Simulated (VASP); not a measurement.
The system is HgF2.

```
Hg F
1.0
     0.00000    2.77000    2.77000
     2.77000    0.00000    2.77000
     2.77000    2.77000    0.00000
Hg F
1 2
Direct
  0.00000 0.00000 0.00000
  0.25000 0.25000 0.25000
  0.75000 0.75000 0.75000
```

- Program: VASP 6.6.1
- Task: relaxation of cell and atoms
- Functional: PBE
- Dispersion: D3(BJ)
- Potentials or basis: VASP PAW PBE potentials, release 64 (Hg, F)
- Cutoff: 600 eV
- k mesh: 8 × 8 × 8
- Occupations: gaussian, width 0.02 eV
- Spin: no spin polarisation

At the start: pressure 4.0 GPa; volume 14.17 Å³/atom.

Where does the relaxation end?

Over 3 steps the energy falls by 7.2 meV/atom and the volume is 14.75 Å³/atom (+4.1 %); space group Fm-3m (No. 225, to 0.05 Å).

Step by step:
```
step  energy change (eV)  largest force (eV/Å)  pressure (GPa)  volume (Å³)
   1              0.0000                0.0000            4.05        42.51
   2             -0.0200                0.0000           -0.97        44.75
   3             -0.0215                0.0000           -0.02        44.26
```

Final structure:
```cif
data_structure
_symmetry_space_group_name_H-M 'P 1'
_symmetry_Int_Tables_number 1
_cell_length_a 3.9706
_cell_length_b 3.9706
_cell_length_c 3.9706
_cell_angle_alpha 60.000
_cell_angle_beta 60.000
_cell_angle_gamma 60.000
_cell_volume 44.26
loop_
_atom_site_label
_atom_site_type_symbol
_atom_site_fract_x
_atom_site_fract_y
_atom_site_fract_z
_atom_site_occupancy
Hg1 Hg 0.00000 0.00000 0.00000 1
F1 F 0.25000 0.25000 0.25000 1
F2 F 0.75000 0.75000 0.75000 1
```

Time and hardware: the PBE+D3(BJ) cell relaxation behind this (3 atoms in its input) took 43 s on one MPI rank of Intel Xeon Platinum 8488C (Sapphire Rapids). Launch command: `mpirun -np 1 vasp_std > vasp.out`. The host was shared with other jobs, which can slow a run.
